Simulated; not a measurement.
## Band table of SrPb

```xyz
4
Lattice="2.5090 -6.1150 0.0000 2.5090 6.1150 0.0000 0.0000 0.0000 4.6480" Properties=species:S:1:pos:R:3 pbc="T T T"
Sr    2.5090   -4.5006    3.4860
Sr    2.5090    4.5006    1.1620
Pb    2.5090   -0.9539    3.4860
Pb    2.5090    0.9539    1.1620
```

Atom numbers follow the list: Sr1, Sr2, Pb3, Pb4.

The cell is COD entry 1522514, as deposited and not checked against the literature; nothing was relaxed.

Spin–orbit coupling is left out, though it moves levels of the heavy atoms by tenths of an eV or more.

All numbers below come from DFT, PBE, all-electron LAPW, scalar-relativistic.

Numerical set-up: a Γ-centred 9×9×9 k mesh, Fermi–Dirac smearing of 0.05 eV, basis error target 1 meV/atom, no spin polarisation.

Path points, in fractions of the reciprocal vectors: Γ (0.000, 0.000, 0.000), Y (-0.500, 0.500, 0.000), C0 (-0.292, 0.708, 0.000), Σ0 (0.292, 0.292, 0.000), Z (0.000, 0.000, 0.500), A0 (0.292, 0.292, 0.500), E0 (-0.292, 0.708, 0.500), T (-0.500, 0.500, 0.500). Levels in eV from the Fermi level; bands 41 to 73, counted from the lowest band of the run. The gap is zero.

```
# k(1/Å) point b41 b42 b43 b44 b45 b46 b47 b48 b49 b50 b51 b52 b53 b54 b55 b56 b57 b58 b59 b60 b61 b62 b63 b64 b65 b66 b67 b68 b69 b70 b71 b72 b73
0.000 Γ -18.24 -18.14 -18.11 -18.10 -18.04 -18.01 -17.12 -16.96 -16.85 -16.83 -16.75 -16.63 -16.61 -16.61 -16.56 -16.48 -10.26 -7.00 -2.12 -1.38 -1.14 -0.04 0.80 0.91 1.86 2.09 2.92 3.07 3.29 3.39 3.70 4.00 4.65
0.064 - -18.24 -18.14 -18.11 -18.10 -18.04 -18.01 -17.12 -16.96 -16.85 -16.83 -16.75 -16.63 -16.61 -16.61 -16.56 -16.48 -10.26 -7.01 -2.10 -1.37 -1.14 -0.04 0.82 0.89 1.80 2.08 2.95 3.12 3.21 3.48 3.63 3.95 4.78
0.128 - -18.23 -18.14 -18.11 -18.10 -18.05 -18.01 -17.12 -16.95 -16.85 -16.83 -16.75 -16.63 -16.61 -16.61 -16.56 -16.48 -10.24 -7.04 -2.03 -1.36 -1.15 -0.05 0.82 0.88 1.64 2.05 3.00 3.11 3.23 3.54 3.60 3.78 5.08
0.193 - -18.23 -18.14 -18.11 -18.09 -18.05 -18.02 -17.12 -16.95 -16.85 -16.83 -16.75 -16.63 -16.61 -16.61 -16.56 -16.48 -10.21 -7.08 -1.92 -1.34 -1.16 -0.09 0.75 0.97 1.47 2.03 2.96 3.02 3.40 3.53 3.58 3.73 4.99
0.257 - -18.22 -18.14 -18.10 -18.09 -18.07 -18.02 -17.12 -16.95 -16.85 -16.83 -16.75 -16.63 -16.61 -16.61 -16.56 -16.48 -10.18 -7.13 -1.78 -1.32 -1.17 -0.19 0.66 1.10 1.39 2.03 2.86 2.94 3.24 3.58 3.70 3.85 4.80
0.321 - -18.21 -18.14 -18.10 -18.08 -18.08 -18.03 -17.12 -16.94 -16.85 -16.84 -16.75 -16.63 -16.61 -16.61 -16.56 -16.48 -10.14 -7.18 -1.61 -1.30 -1.18 -0.35 0.51 1.27 1.45 2.04 2.77 2.88 2.91 3.73 3.75 3.96 4.60
0.385 - -18.20 -18.15 -18.10 -18.09 -18.08 -18.03 -17.12 -16.94 -16.85 -16.84 -16.75 -16.63 -16.62 -16.61 -16.56 -16.48 -10.11 -7.22 -1.41 -1.29 -1.19 -0.54 0.37 1.47 1.60 2.07 2.59 2.73 2.84 3.57 3.82 4.04 4.46
0.450 - -18.19 -18.15 -18.11 -18.10 -18.07 -18.04 -17.12 -16.93 -16.85 -16.84 -16.75 -16.63 -16.62 -16.61 -16.56 -16.48 -10.09 -7.25 -1.27 -1.20 -1.19 -0.75 0.26 1.71 1.76 2.09 2.27 2.78 2.81 3.26 3.84 4.09 4.42
0.514 Y -18.19 -18.15 -18.11 -18.09 -18.07 -18.04 -17.12 -16.93 -16.85 -16.84 -16.75 -16.63 -16.62 -16.61 -16.56 -16.48 -10.09 -7.26 -1.27 -1.20 -1.01 -0.94 0.22 1.83 1.98 1.98 2.10 2.80 2.96 2.97 3.83 4.11 4.42
0.579 - -18.19 -18.15 -18.11 -18.10 -18.07 -18.04 -17.12 -16.93 -16.85 -16.83 -16.75 -16.63 -16.62 -16.61 -16.56 -16.48 -10.08 -7.25 -1.39 -1.21 -0.99 -0.93 0.32 1.39 1.99 2.07 2.36 2.81 3.03 3.05 3.84 4.07 4.41
0.644 - -18.19 -18.15 -18.11 -18.10 -18.07 -18.04 -17.12 -16.93 -16.85 -16.83 -16.75 -16.63 -16.62 -16.61 -16.56 -16.48 -10.06 -7.22 -1.68 -1.24 -0.95 -0.94 0.53 0.90 1.97 2.02 2.61 2.84 3.22 3.40 3.85 4.04 4.32
0.709 - -18.20 -18.15 -18.11 -18.10 -18.08 -18.04 -17.12 -16.93 -16.85 -16.82 -16.75 -16.63 -16.62 -16.62 -16.56 -16.48 -10.03 -7.18 -2.02 -1.29 -0.95 -0.89 0.45 0.76 1.83 2.09 2.69 2.87 3.51 3.87 3.90 4.04 4.25
0.774 - -18.21 -18.15 -18.12 -18.10 -18.09 -18.05 -17.12 -16.92 -16.85 -16.82 -16.75 -16.62 -16.62 -16.61 -16.56 -16.48 -10.00 -7.12 -2.36 -1.36 -0.98 -0.84 0.08 0.98 1.69 2.19 2.71 2.87 3.89 3.98 4.01 4.08 4.56
0.839 - -18.21 -18.15 -18.13 -18.09 -18.09 -18.05 -17.12 -16.92 -16.85 -16.81 -16.75 -16.62 -16.62 -16.61 -16.56 -16.48 -9.96 -7.05 -2.68 -1.42 -1.02 -0.87 -0.12 1.18 1.55 2.33 2.70 2.84 3.95 4.12 4.15 4.30 5.03
0.904 - -18.22 -18.15 -18.14 -18.10 -18.09 -18.05 -17.12 -16.92 -16.85 -16.80 -16.74 -16.63 -16.61 -16.61 -16.56 -16.48 -9.92 -6.98 -2.97 -1.48 -1.06 -1.03 -0.11 1.38 1.43 2.49 2.67 2.78 3.89 4.25 4.29 4.68 5.32
0.969 - -18.23 -18.16 -18.14 -18.11 -18.08 -18.05 -17.12 -16.91 -16.84 -16.79 -16.74 -16.63 -16.61 -16.61 -16.55 -16.48 -9.89 -6.91 -3.20 -1.52 -1.23 -1.10 0.03 1.33 1.58 2.61 2.66 2.69 3.82 4.36 4.50 4.90 5.34
1.034 C0 -18.23 -18.16 -18.15 -18.11 -18.07 -18.05 -17.12 -16.91 -16.84 -16.79 -16.74 -16.63 -16.61 -16.60 -16.55 -16.48 -9.87 -6.85 -3.38 -1.55 -1.40 -1.14 0.21 1.27 1.79 2.53 2.58 2.81 3.74 4.49 4.74 4.90 5.28
1.104 - -18.23 -18.17 -18.15 -18.12 -18.07 -18.05 -17.12 -16.91 -16.84 -16.78 -16.74 -16.63 -16.61 -16.60 -16.55 -16.48 -9.87 -6.83 -3.42 -1.56 -1.56 -1.07 0.31 1.24 1.89 2.53 2.55 2.88 3.68 4.43 4.71 4.96 5.30
1.173 - -18.23 -18.18 -18.15 -18.12 -18.06 -18.05 -17.12 -16.91 -16.84 -16.78 -16.74 -16.63 -16.61 -16.60 -16.55 -16.48 -9.87 -6.81 -3.43 -1.76 -1.56 -0.98 0.42 1.21 1.95 2.57 2.68 2.94 3.60 4.30 4.37 5.09 5.26
1.243 - -18.22 -18.19 -18.15 -18.12 -18.06 -18.04 -17.12 -16.92 -16.84 -16.78 -16.74 -16.63 -16.61 -16.60 -16.55 -16.48 -9.87 -6.80 -3.42 -1.90 -1.57 -0.94 0.52 1.18 1.97 2.60 2.92 3.03 3.51 3.97 4.20 4.89 5.53
1.312 - -18.22 -18.19 -18.15 -18.12 -18.06 -18.04 -17.12 -16.92 -16.84 -16.78 -16.74 -16.63 -16.61 -16.60 -16.55 -16.48 -9.87 -6.79 -3.41 -1.96 -1.57 -0.92 0.55 1.17 1.97 2.61 2.98 3.25 3.42 3.73 4.16 4.82 5.65
1.381 - -18.22 -18.19 -18.15 -18.12 -18.06 -18.04 -17.12 -16.92 -16.84 -16.78 -16.74 -16.63 -16.61 -16.60 -16.55 -16.48 -9.87 -6.80 -3.42 -1.90 -1.57 -0.94 0.52 1.18 1.97 2.60 2.92 3.03 3.51 3.97 4.20 4.89 5.53
1.451 - -18.23 -18.18 -18.15 -18.12 -18.06 -18.05 -17.12 -16.91 -16.84 -16.78 -16.74 -16.63 -16.61 -16.60 -16.55 -16.48 -9.87 -6.81 -3.43 -1.76 -1.56 -0.98 0.42 1.21 1.95 2.57 2.68 2.94 3.60 4.30 4.37 5.09 5.26
1.520 - -18.23 -18.17 -18.15 -18.12 -18.07 -18.05 -17.12 -16.91 -16.84 -16.78 -16.74 -16.63 -16.61 -16.60 -16.55 -16.48 -9.87 -6.83 -3.42 -1.56 -1.56 -1.07 0.31 1.24 1.89 2.53 2.55 2.88 3.68 4.43 4.71 4.96 5.30
1.590 Σ0 -18.23 -18.16 -18.15 -18.11 -18.07 -18.05 -17.12 -16.91 -16.84 -16.79 -16.74 -16.63 -16.61 -16.60 -16.55 -16.48 -9.87 -6.85 -3.38 -1.55 -1.40 -1.14 0.21 1.27 1.79 2.53 2.58 2.81 3.74 4.49 4.74 4.90 5.28
1.681 - -18.23 -18.16 -18.16 -18.12 -18.06 -18.05 -17.12 -16.91 -16.84 -16.78 -16.74 -16.63 -16.61 -16.60 -16.55 -16.48 -9.87 -6.79 -3.52 -1.57 -1.54 -1.19 0.49 1.24 2.11 2.39 2.42 2.95 3.59 4.69 4.73 5.09 5.28
1.773 - -18.23 -18.16 -18.16 -18.12 -18.06 -18.04 -17.12 -16.92 -16.84 -16.78 -16.74 -16.63 -16.61 -16.60 -16.55 -16.48 -9.90 -6.77 -3.53 -1.55 -1.52 -1.22 0.70 1.29 2.26 2.28 2.42 2.91 3.49 4.61 4.90 4.92 5.39
1.864 - -18.23 -18.16 -18.16 -18.12 -18.05 -18.04 -17.12 -16.93 -16.84 -16.79 -16.74 -16.62 -16.61 -16.61 -16.55 -16.48 -9.96 -6.79 -3.42 -1.49 -1.36 -1.24 0.74 1.41 2.14 2.31 2.56 2.83 3.46 4.33 4.79 5.10 5.35
1.955 - -18.23 -18.16 -18.15 -18.12 -18.04 -18.03 -17.12 -16.93 -16.84 -16.80 -16.74 -16.62 -16.61 -16.61 -16.56 -16.48 -10.04 -6.83 -3.19 -1.41 -1.26 -1.06 0.63 1.61 2.05 2.23 2.48 3.05 3.49 3.88 4.80 5.00 5.09
2.047 - -18.23 -18.15 -18.14 -18.11 -18.04 -18.02 -17.12 -16.94 -16.84 -16.81 -16.74 -16.62 -16.61 -16.61 -16.56 -16.48 -10.13 -6.89 -2.89 -1.31 -1.27 -0.67 0.47 1.80 1.89 2.01 2.61 3.21 3.52 3.56 4.28 4.78 4.96
2.138 - -18.24 -18.14 -18.12 -18.10 -18.04 -18.02 -17.12 -16.95 -16.84 -16.82 -16.75 -16.63 -16.61 -16.61 -16.56 -16.48 -10.20 -6.95 -2.55 -1.30 -1.23 -0.26 0.39 1.37 2.02 2.25 2.49 3.12 3.55 3.64 3.83 4.35 4.65
2.230 - -18.24 -18.14 -18.12 -18.10 -18.04 -18.01 -17.12 -16.96 -16.85 -16.83 -16.75 -16.63 -16.61 -16.61 -16.56 -16.48 -10.25 -6.98 -2.25 -1.34 -1.16 -0.06 0.58 1.04 2.06 2.11 2.67 2.97 3.51 3.66 3.75 3.86 4.64
2.321 Γ -18.24 -18.14 -18.11 -18.10 -18.04 -18.01 -17.12 -16.96 -16.85 -16.83 -16.75 -16.63 -16.61 -16.61 -16.56 -16.48 -10.26 -7.00 -2.12 -1.38 -1.14 -0.04 0.80 0.91 1.86 2.09 2.92 3.07 3.29 3.39 3.70 4.00 4.65
2.406 - -18.24 -18.14 -18.11 -18.10 -18.04 -18.01 -17.12 -16.95 -16.85 -16.83 -16.75 -16.63 -16.61 -16.61 -16.56 -16.48 -10.24 -7.01 -2.09 -1.44 -1.38 0.28 0.72 0.93 1.87 2.11 2.22 3.31 3.42 3.56 3.93 4.12 4.64
2.490 - -18.23 -18.14 -18.12 -18.11 -18.04 -18.02 -17.12 -16.94 -16.85 -16.82 -16.75 -16.62 -16.62 -16.61 -16.56 -16.48 -10.15 -7.07 -2.02 -1.93 -1.37 0.51 0.79 0.98 1.49 1.75 2.32 3.36 3.48 3.69 4.42 4.56 4.62
2.575 - -18.22 -18.14 -18.12 -18.12 -18.05 -18.04 -17.11 -16.91 -16.86 -16.81 -16.76 -16.63 -16.62 -16.61 -16.56 -16.49 -10.01 -7.17 -2.36 -1.90 -1.36 0.24 0.71 1.13 1.16 1.66 2.68 3.45 3.57 3.80 4.68 4.85 4.96
2.659 - -18.21 -18.15 -18.13 -18.13 -18.05 -18.05 -17.09 -16.88 -16.88 -16.79 -16.76 -16.65 -16.61 -16.61 -16.55 -16.50 -9.81 -7.35 -2.65 -1.76 -1.34 -0.05 0.12 1.00 1.27 1.94 2.93 3.57 3.69 3.95 4.96 5.07 5.29
2.744 - -18.20 -18.15 -18.14 -18.14 -18.07 -18.06 -17.07 -16.90 -16.85 -16.78 -16.76 -16.67 -16.61 -16.60 -16.55 -16.51 -9.56 -7.59 -2.79 -1.67 -1.30 -0.36 -0.34 0.70 1.44 2.33 2.96 3.72 3.84 4.14 5.10 5.25 5.39
2.828 - -18.19 -18.16 -18.15 -18.15 -18.08 -18.07 -17.05 -16.93 -16.81 -16.77 -16.76 -16.69 -16.61 -16.60 -16.55 -16.52 -9.27 -7.90 -2.76 -1.75 -1.23 -0.59 -0.56 0.38 1.65 2.53 3.10 3.90 4.00 4.34 5.10 5.14 5.23
2.913 - -18.18 -18.16 -18.16 -18.15 -18.09 -18.08 -17.02 -16.96 -16.78 -16.76 -16.76 -16.72 -16.61 -16.60 -16.54 -16.53 -8.95 -8.24 -2.61 -2.03 -1.13 -0.81 -0.47 0.07 1.87 2.36 3.57 4.08 4.14 4.44 4.95 5.00 5.11
2.997 Z -18.17 -18.17 -18.16 -18.16 -18.09 -18.09 -16.99 -16.99 -16.76 -16.76 -16.74 -16.74 -16.60 -16.60 -16.54 -16.54 -8.60 -8.60 -2.35 -2.35 -0.99 -0.99 -0.23 -0.23 2.12 2.12 4.10 4.10 4.19 4.19 4.89 4.89 5.18
3.089 - -18.17 -18.17 -18.16 -18.16 -18.08 -18.08 -16.99 -16.99 -16.76 -16.76 -16.74 -16.74 -16.61 -16.61 -16.54 -16.54 -8.60 -8.60 -2.33 -2.33 -1.04 -1.04 -0.19 -0.19 2.14 2.14 4.09 4.09 4.23 4.23 4.69 4.69 5.23
3.180 - -18.17 -18.17 -18.16 -18.16 -18.08 -18.08 -16.99 -16.99 -16.77 -16.77 -16.74 -16.74 -16.61 -16.61 -16.54 -16.54 -8.59 -8.59 -2.29 -2.29 -1.17 -1.17 -0.10 -0.10 2.17 2.17 4.04 4.04 4.32 4.32 4.49 4.49 5.21
3.271 - -18.17 -18.17 -18.16 -18.16 -18.08 -18.08 -16.99 -16.99 -16.78 -16.78 -16.74 -16.74 -16.61 -16.61 -16.54 -16.54 -8.58 -8.58 -2.23 -2.23 -1.34 -1.34 0.03 0.03 2.15 2.15 4.00 4.00 4.39 4.39 4.50 4.50 5.11
3.363 - -18.17 -18.17 -18.15 -18.15 -18.07 -18.07 -16.99 -16.99 -16.79 -16.79 -16.74 -16.74 -16.61 -16.61 -16.54 -16.54 -8.57 -8.57 -2.18 -2.18 -1.50 -1.50 0.18 0.18 2.07 2.07 3.98 3.98 4.41 4.41 4.68 4.68 4.93
3.454 - -18.17 -18.17 -18.15 -18.15 -18.07 -18.07 -16.98 -16.98 -16.80 -16.80 -16.75 -16.75 -16.61 -16.61 -16.54 -16.54 -8.55 -8.55 -2.15 -2.15 -1.62 -1.62 0.33 0.33 2.04 2.04 3.89 3.89 4.45 4.45 4.71 4.71 4.87
3.546 - -18.18 -18.18 -18.15 -18.15 -18.06 -18.06 -16.98 -16.98 -16.80 -16.80 -16.75 -16.75 -16.61 -16.61 -16.54 -16.54 -8.54 -8.54 -2.20 -2.20 -1.68 -1.68 0.46 0.46 2.15 2.15 3.66 3.66 4.47 4.47 4.57 4.57 5.00
3.637 - -18.18 -18.18 -18.15 -18.15 -18.06 -18.06 -16.98 -16.98 -16.81 -16.81 -16.75 -16.75 -16.61 -16.61 -16.54 -16.54 -8.52 -8.52 -2.32 -2.32 -1.66 -1.66 0.57 0.57 2.38 2.38 3.38 3.38 4.39 4.39 4.53 4.53 5.10
3.729 A0 -18.19 -18.19 -18.14 -18.14 -18.06 -18.06 -16.98 -16.98 -16.80 -16.80 -16.74 -16.74 -16.61 -16.61 -16.54 -16.54 -8.51 -8.51 -2.50 -2.50 -1.58 -1.58 0.70 0.70 2.48 2.48 3.36 3.36 4.24 4.24 4.51 4.51 5.16
3.798 - -18.19 -18.19 -18.14 -18.14 -18.06 -18.06 -16.98 -16.98 -16.81 -16.81 -16.74 -16.74 -16.61 -16.61 -16.54 -16.54 -8.52 -8.52 -2.44 -2.44 -1.60 -1.60 0.61 0.61 2.57 2.57 3.31 3.31 4.26 4.26 4.52 4.52 5.12
3.867 - -18.19 -18.19 -18.14 -18.14 -18.06 -18.06 -16.98 -16.98 -16.81 -16.81 -16.74 -16.74 -16.61 -16.61 -16.54 -16.54 -8.52 -8.52 -2.38 -2.38 -1.59 -1.59 0.46 0.46 2.72 2.72 3.31 3.31 4.26 4.26 4.54 4.54 5.01
3.937 - -18.19 -18.19 -18.14 -18.14 -18.06 -18.06 -16.98 -16.98 -16.81 -16.81 -16.75 -16.75 -16.61 -16.61 -16.54 -16.54 -8.53 -8.53 -2.34 -2.34 -1.57 -1.57 0.33 0.33 2.85 2.85 3.36 3.36 4.23 4.23 4.56 4.56 4.88
4.006 - -18.19 -18.19 -18.14 -18.14 -18.06 -18.06 -16.98 -16.98 -16.81 -16.81 -16.75 -16.75 -16.61 -16.61 -16.54 -16.54 -8.53 -8.53 -2.33 -2.33 -1.56 -1.56 0.28 0.28 2.89 2.89 3.41 3.41 4.21 4.21 4.58 4.58 4.81
4.076 - -18.19 -18.19 -18.14 -18.14 -18.06 -18.06 -16.98 -16.98 -16.81 -16.81 -16.75 -16.75 -16.61 -16.61 -16.54 -16.54 -8.53 -8.53 -2.34 -2.34 -1.57 -1.57 0.33 0.33 2.85 2.85 3.36 3.36 4.23 4.23 4.56 4.56 4.88
4.145 - -18.19 -18.19 -18.14 -18.14 -18.06 -18.06 -16.98 -16.98 -16.81 -16.81 -16.74 -16.74 -16.61 -16.61 -16.54 -16.54 -8.52 -8.52 -2.38 -2.38 -1.59 -1.59 0.46 0.46 2.72 2.72 3.31 3.31 4.26 4.26 4.54 4.54 5.01
4.214 - -18.19 -18.19 -18.14 -18.14 -18.06 -18.06 -16.98 -16.98 -16.81 -16.81 -16.74 -16.74 -16.61 -16.61 -16.54 -16.54 -8.52 -8.52 -2.44 -2.44 -1.60 -1.60 0.61 0.61 2.57 2.57 3.31 3.31 4.26 4.26 4.52 4.52 5.12
4.284 E0 -18.19 -18.19 -18.14 -18.14 -18.06 -18.06 -16.98 -16.98 -16.80 -16.80 -16.74 -16.74 -16.61 -16.61 -16.54 -16.54 -8.51 -8.51 -2.50 -2.50 -1.58 -1.58 0.70 0.70 2.48 2.48 3.36 3.36 4.24 4.24 4.51 4.51 5.16
4.349 - -18.20 -18.20 -18.14 -18.14 -18.05 -18.05 -16.98 -16.98 -16.80 -16.80 -16.74 -16.74 -16.60 -16.60 -16.54 -16.54 -8.50 -8.50 -2.63 -2.63 -1.49 -1.49 0.84 0.84 2.33 2.33 3.59 3.59 4.15 4.15 4.49 4.49 5.15
4.414 - -18.20 -18.20 -18.14 -18.14 -18.05 -18.05 -16.99 -16.99 -16.80 -16.80 -16.74 -16.74 -16.60 -16.60 -16.54 -16.54 -8.49 -8.49 -2.77 -2.77 -1.39 -1.39 1.01 1.01 2.10 2.10 3.76 3.76 4.21 4.21 4.49 4.49 5.05
4.479 - -18.21 -18.21 -18.14 -18.14 -18.05 -18.05 -16.99 -16.99 -16.79 -16.79 -16.74 -16.74 -16.60 -16.60 -16.54 -16.54 -8.49 -8.49 -2.90 -2.90 -1.26 -1.26 1.21 1.21 1.86 1.86 3.70 3.70 4.29 4.29 4.71 4.71 4.85
4.544 - -18.21 -18.21 -18.15 -18.15 -18.05 -18.05 -16.99 -16.99 -16.78 -16.78 -16.74 -16.74 -16.60 -16.60 -16.54 -16.54 -8.48 -8.48 -3.02 -3.02 -1.13 -1.13 1.43 1.43 1.64 1.64 3.60 3.60 4.15 4.15 4.62 4.62 5.18
4.609 - -18.22 -18.22 -18.15 -18.15 -18.05 -18.05 -16.99 -16.99 -16.78 -16.78 -16.74 -16.74 -16.60 -16.60 -16.54 -16.54 -8.48 -8.48 -3.11 -3.11 -0.99 -0.99 1.38 1.38 1.75 1.75 3.51 3.51 3.87 3.87 4.50 4.50 5.63
4.674 - -18.22 -18.22 -18.15 -18.15 -18.04 -18.04 -16.99 -16.99 -16.77 -16.77 -16.74 -16.74 -16.60 -16.60 -16.54 -16.54 -8.48 -8.48 -3.18 -3.18 -0.87 -0.87 1.20 1.20 2.05 2.05 3.42 3.42 3.52 3.52 4.44 4.44 6.01
4.739 - -18.22 -18.22 -18.15 -18.15 -18.04 -18.04 -16.99 -16.99 -16.77 -16.77 -16.74 -16.74 -16.60 -16.60 -16.54 -16.54 -8.48 -8.48 -3.23 -3.23 -0.77 -0.77 1.08 1.08 2.38 2.38 3.12 3.12 3.39 3.39 4.42 4.42 6.22
4.805 T -18.22 -18.22 -18.15 -18.15 -18.04 -18.04 -16.99 -16.99 -16.77 -16.77 -16.74 -16.74 -16.60 -16.60 -16.54 -16.54 -8.48 -8.48 -3.24 -3.24 -0.74 -0.74 1.03 1.03 2.71 2.71 2.78 2.78 3.38 3.38 4.41 4.41 6.28
```

Cost: the run behind this (4 atoms in its input) took 2.3 min of wall time on one thread (processor not recorded). The program was a development build.
